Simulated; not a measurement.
Input for the program (plane-wave DFT, PAW):

```yaml
crystal:
  lattice:
    - [8.4486369629, 0.0, 0.0]
    - [0.0, 8.4486369629, 0.0]
    - [0.0, 0.0, 26.4220884882]
  atoms:
    - { symbol: Al, position: [0.1666666667, 0.1666666667, 0.302776974] }
    - { symbol: Al, position: [0.1666666667, 0.5, 0.302776974] }
    - { symbol: Al, position: [0.1666666667, 0.8333333333, 0.302776974] }
    - { symbol: Al, position: [0.5, 0.1666666667, 0.302776974] }
    - { symbol: Al, position: [0.5, 0.5, 0.302776974] }
    - { symbol: Al, position: [0.5, 0.8333333333, 0.302776974] }
    - { symbol: Al, position: [0.8333333333, 0.1666666667, 0.302776974] }
    - { symbol: Al, position: [0.8333333333, 0.5, 0.302776974] }
    - { symbol: Al, position: [0.8333333333, 0.8333333333, 0.302776974] }
    - { symbol: Al, position: [0.3333333333, 0.3333333333, 0.3781443255] }
    - { symbol: Al, position: [0.3333333333, 0.6666666667, 0.3781443255] }
    - { symbol: Al, position: [0.3333333333, 0.0, 0.3781443255] }
    - { symbol: Al, position: [0.6666666667, 0.3333333333, 0.3781443255] }
    - { symbol: Al, position: [0.6666666667, 0.6666666667, 0.3781443255] }
    - { symbol: Al, position: [0.6666666667, 0.0, 0.3781443255] }
    - { symbol: Al, position: [0.0, 0.3333333333, 0.3781443255] }
    - { symbol: Al, position: [0.0, 0.6666666667, 0.3781443255] }
    - { symbol: Al, position: [0.0, 0.0, 0.3781443255] }
    - { symbol: Al, position: [0.5, 0.5, 0.4619350124] }
    - { symbol: Al, position: [0.5, 0.8333333333, 0.4619350124] }
    - { symbol: Al, position: [0.5, 0.1666666667, 0.4619350124] }
    - { symbol: Al, position: [0.8333333333, 0.5, 0.4619350124] }
    - { symbol: Al, position: [0.8333333333, 0.8333333333, 0.4619350124] }
    - { symbol: Al, position: [0.8333333333, 0.1666666667, 0.4619350124] }
    - { symbol: Al, position: [0.1666666667, 0.5, 0.4619350124] }
    - { symbol: Al, position: [0.1666666667, 0.8333333333, 0.4619350124] }
    - { symbol: Al, position: [0.1666666667, 0.1666666667, 0.4619350124] }
    - { symbol: Al, position: [0.6666666667, 0.6666666667, 0.5414383616] }
    - { symbol: Al, position: [0.6666666667, 0.0, 0.5414383616] }
    - { symbol: Al, position: [0.6666666667, 0.3333333333, 0.5414383616] }
    - { symbol: Al, position: [0.0, 0.6666666667, 0.5414383616] }
    - { symbol: Al, position: [0.0, 0.0, 0.5414383616] }
    - { symbol: Al, position: [0.0, 0.3333333333, 0.5414383616] }
    - { symbol: Al, position: [0.3333333333, 0.6666666667, 0.5414383616] }
    - { symbol: Al, position: [0.3333333333, 0.0, 0.5414383616] }
    - { symbol: Al, position: [0.3333333333, 0.3333333333, 0.5414383616] }
    - { symbol: Ge, position: [0.3982473468, 0.1390053511, 0.6914643522] }
    - { symbol: Cl, position: [0.592575329, 0.2039193646, 0.7377892292] }
    - { symbol: Cl, position: [0.3333333333, 0.3333333333, 0.6451394752] }
    - { symbol: Cl, position: [0.2039193646, 0.0740913377, 0.7377892292] }
    - { symbol: Cl, position: [0.4631613602, -0.055322631, 0.6451394752] }
basis:
  ecutwfc: 420
kpoints:
  mp_grid: { grid: [3, 3, 1] }
hamiltonian:
  xc: pbe
  dispersion: d3bj
scf:
  occupations: { method: gaussian, width: 0.1 }
output:
  forces: true
  eigenvalues: true
relax:
  adjacent_minimum: "off"
  f_tol: 0.04
  max_steps: 100
  constraints:
    - { sites: [0, 1, 2, 3, 4, 5, 6, 7, 8, 9, 10, 11, 12, 13, 14, 15, 16, 17] }
efield:
  axis: 3
  dipole_correction: true
  ramp_width: 0.04
```

Launched with
```bash
dft run input.yaml --threads 4 --pin off --max-ram 10240MiB --backend cpu --events-out ev --progress --plain --runs-dir out
```

Computed with DFT PBE+D3(BJ), scalar-relativistic, plane waves, PAW.

Part of what the program printed, abridged:

```
Pseudopotentials: kind: paw
Pseudopotential: Al, paw, valence charge 3, recommended cutoff 420 eV (normal)
Pseudopotential: Ge, paw, valence charge 14, recommended cutoff 420 eV (normal)
Pseudopotential: Cl, paw, valence charge 7, recommended cutoff 420 eV (normal)
Functional definition: PBE
Crystal: 41 atoms, lattice volume = 1885.995 Å³
Basis set: ecut = 420 eV, 36837 PW (Γ), exchange–correlation on 120×120×360 points (8 copies of the dense FFT grid, shifted against one another)
Bands: 116, of which v1, the nominal top of the filled ones, is band 75 counted from 1 (74 counted from 0)
Symmetry: 1 space group operations
Space group: P1 (ITA 1), of the structure as read, at distance tolerance 1.2e-4 Å
k-points: 5 of 9 (time reversal used)
Initial density: superposition of atomic densities (neutral atoms: chi_scale 0, normalization atom), corrected by the library's trained network
Initial wavefunctions: pseudopotential atomic-orbital guess
Functional: x = pbe(κ = 0.804, μ = 0.21951497), c = pbe(β = 0.06672455)
SCF iter   1: F=—  HF=-27968.538282 eV  |F-HF|=—  |Δ(HF+E_count)|=         —  Δρ=1.48e-3  dr2=2.71e-1  ethr=1.77e-3  p=-0.219 e·Å  D=-2.10e-2 V/Å  ΔV_dip=0.56 eV  dr2_dipole=9.62e-2  V_vac-E_F(+/−)=4.63/4.07 eV  ⟨swp⟩=9.2  Hψ=3440  notcnv=0  defer=10
efield: sawtooth ramp at fractional position 0.0003 (placed from the atoms, in the widest stretch of the axis that holds none; the zero of the levels goes with the place), width 0.0400; the density the first Hamiltonian is built on has a dipole p = -0.219 e·Å; the dipole correction subtracts the counter field D = -2.10e-2 V/Å, which shifts the + side's vacuum level by +0.56 eV against the − side's; the planar-averaged density in the ramp window peaks in size at 4.9e-5 e/Å³
SCF iter   2: F=—  HF=-27968.559166 eV  |F-HF|=—  |Δ(HF+E_count)|=   2.09e-2  Δρ=1.83e-3  dr2=5.83e-1  ethr=1.80e-4  p=0.221 e·Å  D=2.13e-2 V/Å  ΔV_dip=-0.56 eV  dr2_dipole=3.82e-1  V_vac-E_F(+/−)=3.98/4.54 eV  ⟨swp⟩=2.0  Hψ=1056  notcnv=0  defer=111  recentre
SCF iter   3: F=—  HF=-27968.495868 eV  |F-HF|=—  |Δ(HF+E_count)|=   6.33e-2  Δρ=5.52e-4  dr2=2.89e-2  ethr=1.80e-4  p=-0.050 e·Å  D=-4.78e-3 V/Å  ΔV_dip=0.13 eV  dr2_dipole=1.50e-2  V_vac-E_F(+/−)=4.42/4.29 eV  ⟨swp⟩=2.0  Hψ=783  notcnv=0  defer=96
SCF iter   4: F=—  HF=-27968.493804 eV  |F-HF|=—  |Δ(HF+E_count)|=   2.06e-3  Δρ=1.28e-4  dr2=1.49e-3  ethr=1.93e-5  p=0.038 e·Å  D=3.62e-3 V/Å  ΔV_dip=-0.10 eV  dr2_dipole=2.02e-5  V_vac-E_F(+/−)=4.27/4.37 eV  ⟨swp⟩=2.0  Hψ=926  notcnv=0  defer=31
SCF iter   5: F=—  HF=-27968.493754 eV  |F-HF|=—  |Δ(HF+E_count)|=   4.95e-5  Δρ=4.01e-5  dr2=1.18e-4  ethr=9.96e-7  p=0.047 e·Å  D=4.48e-3 V/Å  ΔV_dip=-0.12 eV  dr2_dipole=5.64e-5  V_vac-E_F(+/−)=4.26/4.38 eV  ⟨swp⟩=2.0  Hψ=831  notcnv=0  defer=38
SCF iter   6: F=—  HF=-27968.493754 eV  |F-HF|=—  |Δ(HF+E_count)|=   1.81e-7  Δρ=2.17e-5  dr2=4.08e-5  ethr=7.88e-8  p=0.045 e·Å  D=4.34e-3 V/Å  ΔV_dip=-0.11 eV  dr2_dipole=8.37e-6  V_vac-E_F(+/−)=4.27/4.38 eV  ⟨swp⟩=2.8  Hψ=790  notcnv=0  defer=38
SCF iter   7: F=-27968.493747 eV  HF=-27968.493749 eV  |F-HF|=2.92e-6  |Δ(HF+E_count)|=   4.72e-6  Δρ=6.78e-6  dr2=3.79e-6  ethr=2.67e-8  p=0.045 e·Å  D=4.28e-3 V/Å  ΔV_dip=-0.11 eV  dr2_dipole=1.39e-6  V_vac-E_F(+/−)=4.27/4.38 eV  ⟨swp⟩=32.8  Hψ=4364  notcnv=0
SCF 1 converged in 7 iterations: F = -27968.493747 eV  dr2 = 3.79e-6
relax step   1: F+E_penalty+E_count = -27968.49374655 eV  Δ(F+E_penalty+E_count) = +0.000e0 eV  max|allowed force component| = 8.758e-1 eV/Å  Δτ_max = 0.0000 Å  (7 SCF iters, dr2 threshold 4.00e-5 eV, accepted)
Initial density: handed on by an earlier stage of this run
Initial wavefunctions: those handed on with the density
SCF iter   1: F=—  HF=-27968.738290 eV  |F-HF|=—  |Δ(HF+E_count)|=         —  Δρ=4.10e-3  dr2=2.71e-1  ethr=1.80e-4  p=0.045 e·Å  D=4.28e-3 V/Å  ΔV_dip=-0.11 eV  dr2_dipole=6.25e-2  V_vac-E_F(+/−)=4.30/4.41 eV  ⟨swp⟩=1.8  Hψ=2285  notcnv=0  defer=135
efield: sawtooth ramp at fractional position 0.0003 (handed on by an earlier solve), width 0.0400; the density the first Hamiltonian is built on has a dipole p = 0.045 e·Å; the dipole correction subtracts the counter field D = 4.28e-3 V/Å, which shifts the + side's vacuum level by -0.11 eV against the − side's; the planar-averaged density in the ramp window peaks in size at 1.4e-6 e/Å³
SCF iter   2: F=—  HF=-27968.731025 eV  |F-HF|=—  |Δ(HF+E_count)|=   7.26e-3  Δρ=1.82e-3  dr2=1.19e-1  ethr=1.80e-4  p=-0.104 e·Å  D=-9.94e-3 V/Å  ΔV_dip=0.26 eV  dr2_dipole=2.82e-2  V_vac-E_F(+/−)=4.64/4.38 eV  ⟨swp⟩=2.0  Hψ=804  notcnv=0  defer=135
SCF iter   3: F=—  HF=-27968.700619 eV  |F-HF|=—  |Δ(HF+E_count)|=   3.04e-2  Δρ=6.47e-4  dr2=1.79e-2  ethr=7.92e-5  p=-0.028 e·Å  D=-2.65e-3 V/Å  ΔV_dip=0.07 eV  dr2_dipole=1.00e-3  V_vac-E_F(+/−)=4.47/4.40 eV  ⟨swp⟩=2.0  Hψ=1044  notcnv=0  defer=133
SCF iter   4: F=—  HF=-27968.698352 eV  |F-HF|=—  |Δ(HF+E_count)|=   2.27e-3  Δρ=1.36e-4  dr2=4.50e-4  ethr=1.19e-5  p=-0.033 e·Å  D=-3.21e-3 V/Å  ΔV_dip=0.08 eV  dr2_dipole=1.14e-6  V_vac-E_F(+/−)=4.48/4.40 eV  ⟨swp⟩=3.0  Hψ=770  notcnv=0  defer=133
SCF iter   5: F=—  HF=-27968.698367 eV  |F-HF|=—  |Δ(HF+E_count)|=   1.50e-5  Δρ=4.52e-5  dr2=6.79e-5  ethr=3.00e-7  p=-0.033 e·Å  D=-3.13e-3 V/Å  ΔV_dip=0.08 eV  dr2_dipole=5.59e-7  V_vac-E_F(+/−)=4.48/4.40 eV  ⟨swp⟩=2.8  Hψ=892  notcnv=0  defer=133
SCF iter   6: F=-27968.698355 eV  HF=-27968.698355 eV  |F-HF|=2.66e-7  |Δ(HF+E_count)|=   1.23e-5  Δρ=1.10e-5  dr2=3.16e-6  ethr=3.20e-8  p=-0.032 e·Å  D=-3.11e-3 V/Å  ΔV_dip=0.08 eV  dr2_dipole=9.98e-7  V_vac-E_F(+/−)=4.48/4.40 eV  ⟨swp⟩=26.2  Hψ=4107  notcnv=0
SCF 2 converged in 6 iterations: F = -27968.698355 eV  dr2 = 3.16e-6
relax step   2: F+E_penalty+E_count = -27968.69835506 eV  Δ(F+E_penalty+E_count) = -2.046e-1 eV  max|allowed force component| = 1.753e-1 eV/Å  Δτ_max = 0.1947 Å  (6 SCF iters, dr2 threshold 4.79e-5 eV, accepted)
SCF iter   1: F=—  HF=-27968.767222 eV  |F-HF|=—  |Δ(HF+E_count)|=         —  Δρ=4.20e-3  dr2=1.82e-1  ethr=1.86e-3  p=-0.032 e·Å  D=-3.12e-3 V/Å  ΔV_dip=0.08 eV  dr2_dipole=1.58e-2  V_vac-E_F(+/−)=4.47/4.39 eV  ⟨swp⟩=5.0  Hψ=1687  notcnv=0  defer=80
   ...
SCF iter   3: F=—  HF=-27968.790358 eV  |F-HF|=—  |Δ(HF+E_count)|=   5.86e-4  Δρ=1.74e-4  dr2=1.50e-3  ethr=2.22e-6  p=-0.028 e·Å  D=-2.64e-3 V/Å  ΔV_dip=0.07 eV  dr2_dipole=3.33e-4  V_vac-E_F(+/−)=4.44/4.37 eV  ⟨swp⟩=3.0  Hψ=778  notcnv=0  defer=113
SCF iter   4: F=—  HF=-27968.790013 eV  |F-HF|=—  |Δ(HF+E_count)|=   3.45e-4  Δρ=4.85e-5  dr2=1.13e-4  ethr=9.98e-7  p=-0.022 e·Å  D=-2.11e-3 V/Å  ΔV_dip=0.06 eV  dr2_dipole=3.54e-5  V_vac-E_F(+/−)=4.43/4.38 eV  ⟨swp⟩=2.0  Hψ=634  notcnv=0  defer=113
SCF iter   5: F=—  HF=-27968.789986 eV  |F-HF|=—  |Δ(HF+E_count)|=   2.75e-5  Δρ=1.56e-5  dr2=1.09e-5  ethr=7.56e-8  p=-0.020 e·Å  D=-1.93e-3 V/Å  ΔV_dip=0.05 eV  dr2_dipole=4.80e-8  V_vac-E_F(+/−)=4.43/4.38 eV  ⟨swp⟩=2.2  Hψ=769  notcnv=0  defer=113
SCF iter   6: F=—  HF=-27968.791719 eV  |F-HF|=—  |Δ(HF+E_count)|=   1.73e-3  Δρ=3.83e-6  dr2=2.92e-7  ethr=7.25e-9  p=-0.020 e·Å  D=-1.91e-3 V/Å  ΔV_dip=0.05 eV  dr2_dipole=3.94e-8  V_vac-E_F(+/−)=4.43/4.38 eV  ⟨swp⟩=2.8  Hψ=782  notcnv=0  defer=113
SCF iter   7: F=-27968.791719 eV  HF=-27968.791719 eV  |F-HF|=8.68e-9  |Δ(HF+E_count)|=   5.15e-8  Δρ=1.22e-6  dr2=2.98e-8  ethr=6.67e-11  p=-0.020 e·Å  D=-1.90e-3 V/Å  ΔV_dip=0.05 eV  dr2_dipole=7.34e-10  V_vac-E_F(+/−)=4.43/4.38 eV  ⟨swp⟩=18.2  Hψ=3783  notcnv=0
SCF 12 converged in 7 iterations: F = -27968.791719 eV  dr2 = 2.98e-8
relax step  12: F+E_penalty+E_count = -27968.79171923 eV  Δ(F+E_penalty+E_count) = -7.238e-4 eV  max|allowed force component| = 2.670e-2 eV/Å  Δτ_max = 0.0803 Å  (7 SCF iters, accepted)
SCF converged after 7 iterations
Free energy (F): -27968.791719 eV
Harris-Foulkes:  -27968.791719 eV  (|F-HF|=8.68e-9)
Internal energy: -27968.753321 eV  (E = F + TS)
E sigma→0 (E₀):  -27968.772520 eV
Entropy (-TS):   -0.038399 eV (-0.937 meV/atom)
Fermi energy:    0.183987 eV
Dipole field:    D = -0.001907 V/Å  (p = -0.019879 e·Å, saw-weighted, corrected)
Work function:   Φ+ = 4.4271 eV   Φ− = 4.3767 eV
Levels:          The Fermi level and band energies are counted from a zero that moves with the ramp; work functions are not
--- Per-component energies (eV) ---
  E_band       = -953.797661
  E_kinetic    = 1524.807052
  E_local      = -34856.782855  (includes V_loc(G=0)·N_el)
  E_nonlocal   = 913.784199
  E_hartree    = 16728.030067
  E_xc         = -1905.167985
  E_vxc        = -1555.685443  (∫ρ·V_xc dr)
  E_paw        = -21482.507754  (= ΣΔE_a)
  E_vpaw       = -435.852233  (= ΣTr[D̂ρ^β])
  E_aug_tail   = 0.000607  (compensation charges beyond the density's cutoff)
  E_efield     = 0.000019  (sawtooth field / dipole correction)
  E_vefield    = -0.128850  (∫n·V_field dr)
  E_ewald      = 11118.330966
  E_disp       = -9.247638  (pairwise vdW)
  E_smearing   = -0.038399  (= −TS)
--- Forces (eV/Å), atoms counted from 1 ---
  atom   1  Al    -0.00179473    -0.00052678    -0.45388144
  atom   2  Al    -0.00332719     0.00178104    -0.44168704
  atom   3  Al    -0.00450220    -0.00183287    -0.44175389
  atom   4  Al     0.00259625    -0.00058843    -0.45371765
  atom   5  Al     0.00461069     0.00381044    -0.44012710
  atom   6  Al     0.00532441    -0.00367310    -0.44141694
  atom   7  Al    -0.00087892     0.00020735    -0.44229797
  atom   8  Al    -0.00155007    -0.00674643    -0.43903159
  atom   9  Al    -0.00117016     0.00593379    -0.43964039
  atom  10  Al    -0.00056050     0.00568466     0.43011641
  atom  11  Al     0.00105103    -0.00087102     0.45343207
  atom  12  Al     0.00033213    -0.00525052     0.42810139
  atom  13  Al     0.00636656     0.00333734     0.44410945
  atom  14  Al     0.00010147     0.00094438     0.45362414
  atom  15  Al     0.00408217    -0.00393113     0.44254028
  atom  16  Al    -0.00427584     0.00760147     0.44461050
  atom  17  Al    -0.00012155    -0.00114048     0.44938576
  atom  18  Al    -0.00386513    -0.00630680     0.44600577
  atom  19  Al     0.00052616     0.00061278    -0.00189739
  atom  20  Al    -0.00228029     0.00079931     0.00067428
  atom  21  Al    -0.00012100    -0.00050963    -0.00006851
  atom  22  Al     0.00079879    -0.00243852     0.00133710
  atom  23  Al     0.00099321    -0.00207444    -0.00140887
  atom  24  Al     0.00115468     0.00137760     0.00085892
  atom  25  Al    -0.00195800     0.00146412    -0.00055816
  atom  26  Al     0.00256517     0.00148656     0.00165714
  atom  27  Al    -0.00028482    -0.00016065    -0.00083345
  atom  28  Al    -0.00180036     0.00034577     0.00009898
  atom  29  Al     0.00146033    -0.00032779    -0.00384217
  atom  30  Al    -0.00028476    -0.00033757    -0.00057101
  atom  31  Al     0.00067964    -0.00014723     0.00078409
  atom  32  Al    -0.00124967     0.00020881    -0.00067199
  atom  33  Al     0.00059873    -0.00012404     0.00014546
  atom  34  Al     0.00013127    -0.00071960    -0.00400772
  atom  35  Al     0.00018688     0.00184838     0.00404104
  atom  36  Al     0.00066450    -0.00175388     0.00510300
  atom  37  Ge    -0.01504923    -0.01564713    -0.02177842
  atom  38  Cl    -0.00171325    -0.00067288     0.00087031
  atom  39  Cl    -0.00134853    -0.01510357     0.01453454
  atom  40  Cl     0.01960206     0.00680150    -0.01352125
  atom  41  Cl    -0.00573942     0.02670255     0.02068392
--- Band table (eV; the first three rows and the last of 5) ---
  k-point 0: bands = ["-27.0635", "-27.0633", "-27.0614", "-26.9919", "-26.9880", "-17.5794", "-16.5111", "-16.4739", "-16.4406", "-10.4926", "-9.8686", "-9.3167", "-8.4434", "-8.4420", "-8.4395", "-8.4377", "-7.2880", "-7.2854", "-7.2814", "-7.2785", "-7.1142", "-6.4315", "-6.4235", "-6.4205", "-6.4198", "-6.3515", "-6.3118", "-6.2720", "-5.2797", "-5.2787", "-5.2745", "-5.2742", "-5.1375", "-5.0998", "-5.0920", "-5.0852", "-4.6567", "-4.3390", "-4.2956", "-4.1853", "-4.1440", "-4.1431", "-3.8007", "-3.6815", "-3.6515", "-3.1123", "-3.1049", "-3.0970", "-3.0746", "-2.5326", "-2.5268", "-2.5155", "-2.5146", "-2.3939", "-2.3844", "-2.3613", "-2.3594", "-2.0531", "-1.3528", "-1.3514", "-1.3436 ...
  k-point 1: bands = ["-27.0635", "-27.0633", "-27.0614", "-26.9919", "-26.9880", "-17.5788", "-16.5132", "-16.4730", "-16.4406", "-10.2632", "-9.8629", "-9.5768", "-9.0900", "-8.4102", "-8.2158", "-8.2132", "-7.5398", "-7.5375", "-7.0606", "-7.0568", "-6.8934", "-6.8657", "-6.4489", "-6.3866", "-6.3462", "-6.2965", "-6.2709", "-6.1778", "-5.7169", "-4.9155", "-4.8811", "-4.8761", "-4.8749", "-4.8617", "-4.5635", "-4.3538", "-4.2462", "-4.2286", "-4.2108", "-4.1758", "-4.1484", "-4.0627", "-3.8563", "-3.7519", "-3.7384", "-3.7082", "-3.6725", "-3.6483", "-3.5399", "-3.4710", "-2.9486", "-2.9457", "-2.3171", "-2.3075", "-2.1672", "-2.1516", "-1.8511", "-1.8456", "-1.8419", "-1.7029", "-1.6968 ...
  k-point 2: bands = ["-27.0635", "-27.0633", "-27.0614", "-26.9919", "-26.9880", "-17.5789", "-16.5111", "-16.4730", "-16.4425", "-10.2633", "-9.8641", "-9.5764", "-9.0895", "-8.4093", "-8.2158", "-8.2134", "-7.5398", "-7.5376", "-7.0648", "-7.0561", "-6.8900", "-6.8653", "-6.4358", "-6.3884", "-6.3111", "-6.3009", "-6.2881", "-6.2066", "-5.7208", "-4.8900", "-4.8777", "-4.8752", "-4.8675", "-4.8618", "-4.6028", "-4.3507", "-4.2654", "-4.2152", "-4.2046", "-4.1922", "-4.1386", "-4.0763", "-3.7982", "-3.7457", "-3.7299", "-3.7142", "-3.6796", "-3.6702", "-3.5296", "-3.4914", "-2.9485", "-2.9457", "-2.3197", "-2.3080", "-2.1713", "-2.1454", "-1.8522", "-1.8460", "-1.8433", "-1.7038", "-1.6976 ...
  k-point 4: bands = ["-27.0635", "-27.0633", "-27.0614", "-26.9919", "-26.9880", "-17.5783", "-16.5132", "-16.4720", "-16.4425", "-10.0344", "-9.8582", "-9.3499", "-9.3476", "-8.8629", "-8.6671", "-8.1847", "-8.1826", "-7.5080", "-6.6745", "-6.6442", "-6.6407", "-6.3869", "-6.2919", "-6.2783", "-5.9971", "-5.9766", "-5.9745", "-5.9648", "-5.4995", "-5.4959", "-5.3186", "-4.8417", "-4.8368", "-4.6451", "-4.6429", "-4.5366", "-4.3463", "-4.2209", "-4.1978", "-4.1711", "-3.9954", "-3.9918", "-3.9508", "-3.8118", "-3.6875", "-3.6732", "-3.5106", "-3.5080", "-3.3844", "-3.3335", "-3.3188", "-3.2846", "-3.2705", "-2.8714", "-2.8702", "-2.6716", "-2.6623", "-2.6376", "-2.2744", "-2.0057", "-1.6403 ...
--- Relaxed structure (12 steps of the walk, 11 accepted, 0 SCFs on fresh bases) ---
  F+E_penalty+E_count = -27968.79171923 eV   max|allowed force component| = 2.670e-2 eV/Å
  atoms:
    - { symbol: Al, position: [0.1666666667, 0.1666666667, 0.302776974] }
    - { symbol: Al, position: [0.1666666667, 0.5, 0.302776974] }
    - { symbol: Al, position: [0.1666666667, 0.8333333333, 0.302776974] }
    - { symbol: Al, position: [0.5, 0.1666666667, 0.302776974] }
    - { symbol: Al, position: [0.5, 0.5, 0.302776974] }
    - { symbol: Al, position: [0.5, 0.8333333333, 0.302776974] }
    - { symbol: Al, position: [0.8333333333, 0.1666666667, 0.302776974] }
    - { symbol: Al, position: [0.8333333333, 0.5, 0.302776974] }
    - { symbol: Al, position: [0.8333333333, 0.8333333333, 0.302776974] }
    - { symbol: Al, position: [0.3333333333, 0.3333333333, 0.37814432] }
    - { symbol: Al, position: [0.3333333333, 0.6666666667, 0.37814432] }
    - { symbol: Al, position: [0.3333333333, 0.0, 0.37814432] }
    - { symbol: Al, position: [0.6666666667, 0.3333333333, 0.37814432] }
    - { symbol: Al, position: [0.6666666667, 0.6666666667, 0.37814432] }
    - { symbol: Al, position: [0.6666666667, 0.0, 0.37814432] }
    - { symbol: Al, position: [0.0, 0.3333333333, 0.37814432] }
    - { symbol: Al, position: [0.0, 0.6666666667, 0.37814432] }
    - { symbol: Al, position: [0.0, 0.0, 0.37814432] }
    - { symbol: Al, position: [0.50033759, 0.50029132, 0.46207406] }
    - { symbol: Al, position: [0.50042372, 0.83319330, 0.46200377] }
    - { symbol: Al, position: [0.50061861, 0.16678240, 0.46149001] }
    - { symbol: Al, position: [0.83357580, 0.50023113, 0.46198782] }
    - { symbol: Al, position: [0.83360826, 0.83359297, 0.46204002] }
    - { symbol: Al, position: [0.83352276, 0.16685854, 0.46201097] }
    - { symbol: Al, position: [0.16691561, 0.50020661, 0.46195899] }
    - { symbol: Al, position: [0.16680822, 0.83315375, 0.46191713] }
    - { symbol: Al, position: [0.16657109, 0.16671691, 0.46147431] }
    - { symbol: Al, position: [0.66697703, 0.66697092, 0.54184921] }
    - { symbol: Al, position: [0.66699740, 0.00044447, 0.54138114] }
    - { symbol: Al, position: [0.66680997, 0.33336430, 0.54140490] }
    - { symbol: Al, position: [0.00025993, 0.66682250, 0.54169288] }
    - { symbol: Al, position: [0.00105433, 0.00015027, 0.54151431] }
    - { symbol: Al, position: [0.00068577, 0.33356075, 0.54144918] }
    - { symbol: Al, position: [0.33364350, 0.66658222, 0.54196682] }
    - { symbol: Al, position: [0.33354266, 0.00056886, 0.54077716] }
    - { symbol: Al, position: [0.33353725, 0.33257413, 0.54090908] }
    - { symbol: Ge, position: [0.38261138, 0.15895514, 0.71495617] }
    - { symbol: Cl, position: [0.59788562, 0.17489547, 0.75761330] }
    - { symbol: Cl, position: [0.35934193, 0.36606852, 0.66778968] }
    - { symbol: Cl, position: [0.18231870, 0.14256910, 0.76459549] }
    - { symbol: Cl, position: [0.39088319, -0.04825833, 0.66728534] }
```

The relaxation met its thresholds.

The run took 9.5 min on 4 threads of Arm Neoverse V1, on a shared host, peak memory 4.3 GiB.